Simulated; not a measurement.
**WN₂: a line through an energy map**

Aim: follow the energy of WN₂ (P-6m2, No. 187; 3 atoms in the cell) along one coordinate, normal strain along x, with the other held at amplitude of mode 4 (563 cm⁻¹) = −0.042 Å.

Program: an electronic-structure code. Level of theory: DFT PBEsol, scalar-relativistic, plane waves, PAW. These are calculated values, not measurements.

## (1) The starting structure

It takes space group P-6m2 (No. 187, hexagonal). Conventional cell: a = 2.896 Å, b = 2.896 Å, c = 3.889 Å, α = 90.00°, β = 90.00°, γ = 120.00°. W (site symmetry -6m2) is surrounded by 6 N at 2.08 Å. N (site symmetry 3m) has 1 N at 1.41 Å as nearest neighbours.

As a file:

```cif
data_structure
_symmetry_space_group_name_H-M 'P 1'
_symmetry_Int_Tables_number 1
_cell_length_a 2.8959
_cell_length_b 2.8959
_cell_length_c 3.8892
_cell_angle_alpha 90.000
_cell_angle_beta 90.000
_cell_angle_gamma 120.000
_cell_volume 28.25
loop_
_atom_site_label
_atom_site_type_symbol
_atom_site_fract_x
_atom_site_fract_y
_atom_site_fract_z
_atom_site_occupancy
W1 W 0.66667 0.33333 0.50000 1
N1 N 0.00000 0.00000 0.81877 1
N2 N 0.00000 0.00000 0.18123 1
```

It goes back to an entry of the Materials Project, which need not be the stable form.

This cell was relaxed beforehand with the same method: volume 9.42 Å³/atom, gap on the mesh 1.15 eV.

## (2) The scan

The energy is mapped over a normal mode and a strain (zone-centre modes of the cell shown) (x along [1 0 0], y along [1 2 0], z along [0 0 1] of the conventional cell).

First coordinate, amplitude of mode 4 (563 cm⁻¹), largest displacement in the unstrained cell: 7 values from −0.126 Å. Second coordinate, normal strain along x: 7 values from −7.00 %.

Nothing else is relaxed (the pattern is fixed in fractional coordinates). Energies count from the relaxed high-symmetry cell. Points are written as (first, second).

The modes come from a phonon run on the reference cell, made beforehand.

The patterns, per unit of each coordinate (Å):

| atom | x1 | y1 | z1 |
| --- | --- | --- | --- |
| W1 | -0.152 | 0.000 | 0.000 |
| N2 | 1.000 | 0.000 | 0.000 |
| N3 | 1.000 | 0.000 | 0.000 |

## (3) The run at (−0.042 Å, −7.00 %)

input.yaml

```yaml
crystal:
  lattice:
    - [2.6931972388, 0.0, 0.0]
    - [-1.3465986194, 2.5079325013, 0.0]
    - [0.0, 0.0, 3.8891751299]
  atoms:
    - { symbol: W, position: [0.6688767019, 0.3333333333, 0.5] }
    - { symbol: "N", position: [0.9854967919, 0.0, 0.8187719385] }
    - { symbol: "N", position: [0.9854967919, 0.0, 0.1812280615] }
basis:
  ecutwfc: 520.0
kpoints:
  mp_grid: { grid: [12, 12, 8] }
hamiltonian:
  xc: pbesol
scf:
  occupations: { method: gaussian, width: 0.05 }
output:
  forces: true
  stress: true
  eigenvalues: true
```

On the command line:

```console
dft run input.yaml --threads 1 --pin off --max-ram 2048MiB --backend cpu --events-out ev --progress --plain --runs-dir out
```

What it wrote, cut to the lines that bear on the results:

```text
Warning: RAYON_NUM_THREADS=1 ignored (pool sized by the plan → 1); use --threads N
[...]
Pseudopotentials: kind: paw
Pseudopotential: W, paw, valence charge 14, recommended cutoff 420 eV (normal), W.paw
Pseudopotential: N, paw, valence charge 5, recommended cutoff 420 eV (normal), N.paw
Functional definition: PBEsol
[...]
Crystal: 3 atoms, lattice volume = 26.269 Å³
Basis set: ecut = 520 eV, 715 PW (Γ), exchange–correlation on 48×48×60 points (8 copies of the dense FFT grid, shifted against one another)
Bands: 16, of which v1, the nominal top of the filled ones, is band 12 counted from 1 (11 counted from 0)
Symmetry: 2 space group operations
Space group: Pm (ITA 6), of the structure as read, at distance tolerance 3.0e-5 Å
k-points: 370 of 1152 (time reversal used)
[...]
SCF iter   1: F=—  HF=-11014.605062 eV  |F-HF|=—  |Δ(HF+E_count)|=         —  Δρ=2.41e-2  dr2=1.25e-1  ethr=1.77e-3  ⟨swp⟩=6.0  Hψ=32144  notcnv=0
[...]
SCF iter   6: F=-11014.580328 eV  HF=-11014.580328 eV  |F-HF|=5.95e-10  |Δ(HF+E_count)|=   1.18e-8  Δρ=7.72e-6  dr2=4.49e-9  ethr=4.17e-10  ⟨swp⟩=6.2  Hψ=28128  notcnv=0
[...]
SCF converged after 6 iterations
Free energy (F): -11014.580328 eV
[...]
E sigma→0 (E₀):  -11014.580328 eV
Fermi energy:    19.955095 eV
[...]
--- Forces (eV/Å), atoms counted from 1 ---
  atom   1  W     -1.63230411     0.62162083     0.00000000
  atom   2  N      0.81615298    -0.31081871     1.09951545
  atom   3  N      0.81615298    -0.31081871    -1.09951545
[...]
--- Stress (GPa, compression-positive) ---
       60.177861      -3.248700       0.000000
       -3.248699      17.824420       0.000000
        0.000000       0.000000      17.254445
  P = ⅓ Tr σ = 31.7522 GPa (317.522 kbar)
--- Band table (eV; the first three rows and the last of 370) ---
  k-point 0: bands = ["-55.0217", "-19.4306", "-19.0423", "-18.8281", "-1.7709", "7.2887", "7.6194", "12.7973", "13.7689", "17.0177", "17.7201", "18.0571", "20.4161", "21.4590", "23.6335", "23.6897"]
[...]
```

Wall time 14 s (1 thread of AMD EPYC 7R43 (Zen 3), shared host); peak memory 0.56 GiB.

That is 0.374 eV from the zero.

## (4) Point (−0.042 Å, −4.67 %)

Edit input.yaml of step 3 so:

```diff
@@ -2,4 +2,4 @@
   lattice:
-    - [2.6931972388, 0.0, 0.0]
-    - [-1.3465986194, 2.5079325013, 0.0]
+    - [2.7606719653, 0.0, 0.0]
+    - [-1.3803359826, 2.5079325013, 0.0]
     - [0.0, 0.0, 3.8891751299]
@@ -21 +21,5 @@
   eigenvalues: true
+  write_density: true
+  write_potential: true
+  elf: true
+  volumetric_format: npy
```

On the command line:

```console
dft run input.yaml --threads 1 --pin off --max-ram 2048MiB --backend cpu --events-out ev --progress --plain --runs-dir out
```

What it wrote, cut to the lines that bear on the results:

```text
Warning: RAYON_NUM_THREADS=1 ignored (pool sized by the plan → 1); use --threads N
[...]
Pseudopotentials: kind: paw
Pseudopotential: W, paw, valence charge 14, recommended cutoff 420 eV (normal), W.paw
Pseudopotential: N, paw, valence charge 5, recommended cutoff 420 eV (normal), N.paw
Functional definition: PBEsol
[...]
Crystal: 3 atoms, lattice volume = 26.927 Å³
Basis set: ecut = 520 eV, 727 PW (Γ), exchange–correlation on 48×48×60 points (8 copies of the dense FFT grid, shifted against one another)
Bands: 16, of which v1, the nominal top of the filled ones, is band 12 counted from 1 (11 counted from 0)
Symmetry: 2 space group operations
Space group: Pm (ITA 6), of the structure as read, at distance tolerance 3.0e-5 Å
k-points: 370 of 1152 (time reversal used)
[...]
SCF iter   1: F=—  HF=-11014.799796 eV  |F-HF|=—  |Δ(HF+E_count)|=         —  Δρ=2.25e-2  dr2=1.14e-1  ethr=1.77e-3  ⟨swp⟩=6.0  Hψ=32082  notcnv=0
[...]
SCF iter   6: F=-11014.777867 eV  HF=-11014.777867 eV  |F-HF|=6.37e-11  |Δ(HF+E_count)|=   9.73e-9  Δρ=7.82e-6  dr2=4.43e-9  ethr=4.17e-10  ⟨swp⟩=10.8  Hψ=44466  notcnv=0
[...]
SCF converged after 6 iterations
Free energy (F): -11014.777867 eV
[...]
E sigma→0 (E₀):  -11014.777867 eV
Fermi energy:    19.489657 eV
[...]
--- Forces (eV/Å), atoms counted from 1 ---
  atom   1  W     -1.54677413     0.37171530     0.00000000
  atom   2  N      0.77338847    -0.18586289     0.70054483
  atom   3  N      0.77338847    -0.18586289    -0.70054483
[...]
--- Stress (GPa, compression-positive) ---
       36.677723      -2.638047       0.000000
       -2.638047      11.447971       0.000000
        0.000000       0.000000      10.892970
  P = ⅓ Tr σ = 19.6729 GPa (196.729 kbar)
--- Band table (eV; the first three rows and the last of 370) ---
  k-point 0: bands = ["-55.6126", "-19.9677", "-19.6306", "-19.5046", "-2.1772", "6.8349", "7.2262", "12.4409", "13.0506", "16.4873", "17.1500", "17.6068", "19.9922", "20.6651", "22.9355", "23.0325"]
[...]
```

Run time: 24 s. Hardware: 1 thread of AMD EPYC 7R43 (Zen 3), shared host; peak memory 0.55 GiB.

Density in a lattice plane of the grid's cell (edges 2.76 and 3.89 Å, at 0.000 of the third edge), which holds N.

Ten even steps from ' ' (0.09 e/Å³) to '@' (3.77 e/Å³):
```
**++==::..                ..::--==**
####++==::..              ..--++**##
%%%%##++--..            ..::==**%%%%
@@@@%%**--....          ..::==##@@@@
%%%%##++--....          ..::==**%%%%
**++==--::....        ....::::==++**
--::::::......................::::--
................::::::..............
        ......::------::......      
          ..::::------::::....      
        ......::------::......      
................::::::..............
--::::::......................::::--
**++==--::....        ....::::==++**
%%%%##++--....          ..::==**%%%%
@@@@%%**--....          ..::==##@@@@
%%%%##++--..            ..::==**%%%%
####++==::..              ..--++**##
**++==::..                ..::--==**
++==--::..                  ..::==++
```
Columns run along the first of these edges and rows up along the second, over one cell in 18 and 20 even steps from the bottom left corner. Atoms in the plane (fractional): N at (0.99, 0.82), N at (0.99, 0.18).

ELF in the same plane.

Values, 12 rows by 8 columns:
```
0.48 0.65 0.55 0.21 0.06 0.29 0.61 0.61
0.03 0.61 0.78 0.39 0.12 0.51 0.80 0.47
0.29 0.74 0.79 0.34 0.12 0.44 0.83 0.67
0.63 0.70 0.49 0.18 0.12 0.20 0.54 0.70
0.36 0.32 0.21 0.25 0.34 0.25 0.22 0.33
0.13 0.14 0.18 0.39 0.53 0.39 0.18 0.14
0.36 0.32 0.21 0.25 0.34 0.25 0.22 0.33
0.63 0.70 0.49 0.18 0.12 0.20 0.54 0.70
0.29 0.74 0.79 0.34 0.12 0.44 0.83 0.67
0.03 0.61 0.78 0.39 0.12 0.51 0.80 0.47
0.48 0.65 0.55 0.21 0.06 0.29 0.61 0.61
0.86 0.68 0.32 0.08 0.03 0.12 0.40 0.75
```
Columns run along the first of these edges and rows up along the second, over one cell in 8 and 12 even steps from the bottom left corner. Atoms in the plane (fractional): N at (0.99, 0.82), N at (0.99, 0.18).

Both are smooth fields of the valence electrons: close to the nuclei they are not physical.

Maxima of ELF outside the ion cores: 0.87 beside N, off the lines to its neighbours, 0.7 Å from N; 0.86 in the shell around N, 0.6 Å from N; 0.86 on the N–N line, 0.7 Å from N.

That is 0.177 eV from the zero.

## (5) The run at (−0.042 Å, −2.33 %)

Edit input.yaml of step 4 so:

```diff
@@ -2,4 +2,4 @@
   lattice:
-    - [2.7606719653, 0.0, 0.0]
-    - [-1.3803359826, 2.5079325013, 0.0]
+    - [2.828436283, 0.0, 0.0]
+    - [-1.4142181415, 2.5079325013, 0.0]
     - [0.0, 0.0, 3.8891751299]
@@ -21,5 +21 @@
   eigenvalues: true
-  write_density: true
-  write_potential: true
-  elf: true
-  volumetric_format: npy
```

On the command line:

```console
dft run input.yaml --threads 1 --pin off --max-ram 2048MiB --backend cpu --events-out ev --progress --plain --runs-dir out
```

What it wrote, cut to the lines that bear on the results:

```text
Warning: RAYON_NUM_THREADS=1 ignored (pool sized by the plan → 1); use --threads N
[...]
Pseudopotentials: kind: paw
Pseudopotential: W, paw, valence charge 14, recommended cutoff 420 eV (normal), W.paw
Pseudopotential: N, paw, valence charge 5, recommended cutoff 420 eV (normal), N.paw
Functional definition: PBEsol
[...]
Crystal: 3 atoms, lattice volume = 27.588 Å³
Basis set: ecut = 520 eV, 739 PW (Γ), exchange–correlation on 48×48×60 points (8 copies of the dense FFT grid, shifted against one another)
Bands: 16, of which v1, the nominal top of the filled ones, is band 12 counted from 1 (11 counted from 0)
Symmetry: 2 space group operations
Space group: Pm (ITA 6), of the structure as read, at distance tolerance 3.0e-5 Å
k-points: 370 of 1152 (time reversal used)
[...]
SCF iter   1: F=—  HF=-11014.906850 eV  |F-HF|=—  |Δ(HF+E_count)|=         —  Δρ=2.12e-2  dr2=1.05e-1  ethr=1.77e-3  ⟨swp⟩=6.0  Hψ=31939  notcnv=0
[...]
SCF iter   6: F=-11014.887082 eV  HF=-11014.887082 eV  |F-HF|=3.49e-10  |Δ(HF+E_count)|=  7.77e-10  Δρ=7.90e-6  dr2=4.43e-9  ethr=4.17e-10  ⟨swp⟩=6.3  Hψ=27972  notcnv=0
[...]
SCF converged after 6 iterations
Free energy (F): -11014.887082 eV
[...]
E sigma→0 (E₀):  -11014.887082 eV
Fermi energy:    19.023340 eV
[...]
--- Forces (eV/Å), atoms counted from 1 ---
  atom   1  W     -1.45849916     0.17384468     0.00000000
  atom   2  N      0.72925150    -0.08692490     0.34998885
  atom   3  N      0.72925150    -0.08692490    -0.34998885
[...]
--- Stress (GPa, compression-positive) ---
       16.854363      -2.047061       0.000000
       -2.047061       5.634612       0.000000
        0.000000       0.000000       5.374159
  P = ⅓ Tr σ = 9.2877 GPa (92.877 kbar)
--- Band table (eV; the first three rows and the last of 370) ---
  k-point 0: bands = ["-56.1832", "-20.4905", "-20.1989", "-20.1422", "-2.5683", "6.4012", "6.8562", "12.0861", "12.3873", "15.9725", "16.6257", "17.1485", "19.5731", "19.9392", "22.2176", "22.4260"]
[...]
```

It took 13 s on 1 thread of AMD EPYC 7R43 (Zen 3), shared host; peak memory 0.57 GiB.

On the map this point reads 0.067 eV.

## (6) The run at (−0.042 Å, 0.00 %)

Edit input.yaml of step 5 so:

```diff
@@ -2,4 +2,4 @@
   lattice:
-    - [2.828436283, 0.0, 0.0]
-    - [-1.4142181415, 2.5079325013, 0.0]
+    - [2.8959110095, 0.0, 0.0]
+    - [-1.4479555047, 2.5079325013, 0.0]
     - [0.0, 0.0, 3.8891751299]
```

On the command line:

```console
dft run input.yaml --threads 1 --pin off --max-ram 2048MiB --backend cpu --events-out ev --progress --plain --runs-dir out
```

What it wrote, cut to the lines that bear on the results:

```text
[...]
SCF converged after 6 iterations
Free energy (F): -11014.921367 eV
[...]
E sigma→0 (E₀):  -11014.921367 eV
Fermi energy:    18.517853 eV
[...]
--- Forces (eV/Å), atoms counted from 1 ---
  atom   1  W     -1.36949158     0.02381795     0.00000000
  atom   2  N      0.68474794    -0.01190903     0.04750593
  atom   3  N      0.68474794    -0.01190903    -0.04750593
[...]
--- Stress (GPa, compression-positive) ---
        0.334041      -1.486716       0.000000
       -1.486716       0.374795       0.000000
        0.000000       0.000000       0.627431
  P = ⅓ Tr σ = 0.4454 GPa (4.454 kbar)
--- Band table (eV; the first three rows and the last of 370) ---
  k-point 0: bands = ["-56.7286", "-20.9943", "-20.7459", "-20.7358", "-2.9421", "5.9899", "6.5102", "11.6994", "11.8151", "15.4834", "16.1411", "16.6924", "19.0844", "19.3539", "21.5397", "21.8204"]
[...]
```

It took 24 s on 1 thread of AMD EPYC 7R43 (Zen 3), shared host; peak memory 0.58 GiB.

Energy on the map's scale: 0.033 eV.

## (7) Grid point (−0.042 Å, 2.33 %)

Edit input.yaml of step 6 so:

```diff
@@ -2,4 +2,4 @@
   lattice:
-    - [2.8959110095, 0.0, 0.0]
-    - [-1.4479555047, 2.5079325013, 0.0]
+    - [2.963385736, 0.0, 0.0]
+    - [-1.481692868, 2.5079325013, 0.0]
     - [0.0, 0.0, 3.8891751299]
```

On the command line:

```console
dft run input.yaml --threads 1 --pin off --max-ram 2048MiB --backend cpu --events-out ev --progress --plain --runs-dir out
```

What it wrote, cut to the lines that bear on the results:

```text
[...]
SCF converged after 6 iterations
Free energy (F): -11014.893578 eV
[...]
E sigma→0 (E₀):  -11014.893578 eV
Fermi energy:    17.972069 eV
[...]
--- Forces (eV/Å), atoms counted from 1 ---
  atom   1  W     -1.28039499    -0.08484153     0.00000000
  atom   2  N      0.64020022     0.04242325    -0.21161805
  atom   3  N      0.64020022     0.04242325     0.21161805
[...]
--- Stress (GPa, compression-positive) ---
      -13.440864      -0.958335       0.000000
       -0.958335      -4.410640       0.000000
        0.000000       0.000000      -3.473462
  P = ⅓ Tr σ = -7.1083 GPa (-71.083 kbar)
--- Band table (eV; the first three rows and the last of 370) ---
  k-point 0: bands = ["-57.2517", "-21.4810", "-21.3041", "-21.2623", "-3.3012", "5.5974", "6.1846", "11.1712", "11.4340", "15.0204", "15.6864", "16.2413", "18.4826", "18.9374", "20.8962", "21.2177"]
[...]
```

It took 14 s on 1 thread of AMD EPYC 7R43 (Zen 3), shared host; peak memory 0.57 GiB.

Energy on the map's scale: 0.061 eV.

## (8) The run at (−0.042 Å, 4.67 %)

Edit input.yaml of step 7 so:

```diff
@@ -2,4 +2,4 @@
   lattice:
-    - [2.963385736, 0.0, 0.0]
-    - [-1.481692868, 2.5079325013, 0.0]
+    - [3.0311500536, 0.0, 0.0]
+    - [-1.5155750268, 2.5079325013, 0.0]
     - [0.0, 0.0, 3.8891751299]
```

On the command line:

```console
dft run input.yaml --threads 1 --pin off --max-ram 2048MiB --backend cpu --events-out ev --progress --plain --runs-dir out
```

What it wrote, cut to the lines that bear on the results:

```text
[...]
SCF converged after 6 iterations
Free energy (F): -11014.813706 eV
[...]
E sigma→0 (E₀):  -11014.813706 eV
Fermi energy:    17.418265 eV
[...]
--- Forces (eV/Å), atoms counted from 1 ---
  atom   1  W     -1.19161319    -0.15738393     0.00000000
  atom   2  N      0.59580959     0.07869722    -0.43113676
  atom   3  N      0.59580959     0.07869722     0.43113676
[...]
--- Stress (GPa, compression-positive) ---
      -24.917396      -0.462091       0.000000
       -0.462091      -8.785003       0.000000
        0.000000       0.000000      -7.028050
  P = ⅓ Tr σ = -13.5768 GPa (-135.768 kbar)
--- Band table (eV; the first three rows and the last of 370) ---
  k-point 0: bands = ["-57.7549", "-21.9528", "-21.8383", "-21.7646", "-3.6482", "5.2206", "5.8762", "10.6415", "11.0954", "14.5821", "15.2554", "15.7971", "17.8752", "18.5700", "20.2821", "20.6211"]
[...]
```

It took 16 s on 1 thread of AMD EPYC 7R43 (Zen 3), shared host; peak memory 0.58 GiB.

On the map this point reads 0.141 eV.

## (9) Grid point (−0.042 Å, 7.00 %)

Edit input.yaml of step 8 so:

```diff
@@ -2,4 +2,4 @@
   lattice:
-    - [3.0311500536, 0.0, 0.0]
-    - [-1.5155750268, 2.5079325013, 0.0]
+    - [3.0986247801, 0.0, 0.0]
+    - [-1.54931239, 2.5079325013, 0.0]
     - [0.0, 0.0, 3.8891751299]
```

On the command line:

```console
dft run input.yaml --threads 1 --pin off --max-ram 2048MiB --backend cpu --events-out ev --progress --plain --runs-dir out
```

What it wrote, cut to the lines that bear on the results:

```text
[...]
SCF converged after 6 iterations
Free energy (F): -11014.691354 eV
[...]
E sigma→0 (E₀):  -11014.691354 eV
Fermi energy:    16.885413 eV
[...]
--- Forces (eV/Å), atoms counted from 1 ---
  atom   1  W     -1.10448203    -0.19760927     0.00000000
  atom   2  N      0.55224370     0.09881253    -0.61185265
  atom   3  N      0.55224370     0.09881253     0.61185265
[...]
--- Stress (GPa, compression-positive) ---
      -34.347922      -0.003115       0.000000
       -0.003115     -12.748409       0.000000
        0.000000       0.000000     -10.078156
  P = ⅓ Tr σ = -19.0582 GPa (-190.582 kbar)
--- Band table (eV; the first three rows and the last of 370) ---
  k-point 0: bands = ["-58.2347", "-22.4060", "-22.3420", "-22.2440", "-3.9811", "4.8613", "5.5858", "10.1467", "10.7664", "14.1708", "14.8491", "15.3660", "17.2973", "18.2184", "19.6998", "20.0407"]
[...]
```

Wall time 17 s (1 thread of AMD EPYC 7R43 (Zen 3), shared host); peak memory 0.6 GiB.

On the map this point reads 0.263 eV.

## (10) What came out

| normal strain along x (%) | step | energy (eV) | slope (eV per %) | pressure (GPa) | band gap on the k-mesh (eV) | largest force on an atom (eV/Å) |
| --- | --- | --- | --- | --- | --- | --- |
| −7.00 | 3 | 0.374 | −0.106 | 31.8 | 0.92 | 1.75 |
| −4.67 | 4 | 0.177 | −0.065 | 19.7 | 1.01 | 1.59 |
| −2.33 | 5 | 0.067 | −0.030 | 9.3 | 1.10 | 1.47 |
| 0.00 | 6 | 0.033 | −0.001 | 0.4 | 1.10 | 1.37 |
| 2.33 | 7 | 0.061 | 0.024 | −7.1 | 1.02 | 1.28 |
| 4.67 | 8 | 0.141 | 0.044 | −13.6 | 0.92 | 1.20 |
| 7.00 | 9 | 0.263 | 0.061 | −19.1 | 0.83 | 1.12 |

Energies count from the relaxed high-symmetry cell. Slopes come from the forces (and the stress, where the cell changes), not from differences of energies.

In words: The lowest point of the line is at 0.00 %, 0.033 eV from the zero. Energies and slopes round the minimum, fitted together, put the minimum at 0.047 %, with a curvature of about 0.011 eV per %². The well is lopsided: two grid steps out, the energy rises by 0.144 eV towards smaller values and 0.108 eV towards larger ones. The highest point computed, at −7.00 %, lies 0.341 eV above the lowest. This is one cut through a surface in two coordinates; the map's lowest point lies off it. Spin-orbit coupling is left out, which matters for the bands of W.

The gaps are Kohn-Sham values of a semilocal functional, not quasiparticle or optical gaps. Such gaps usually fall short of the measured ones.
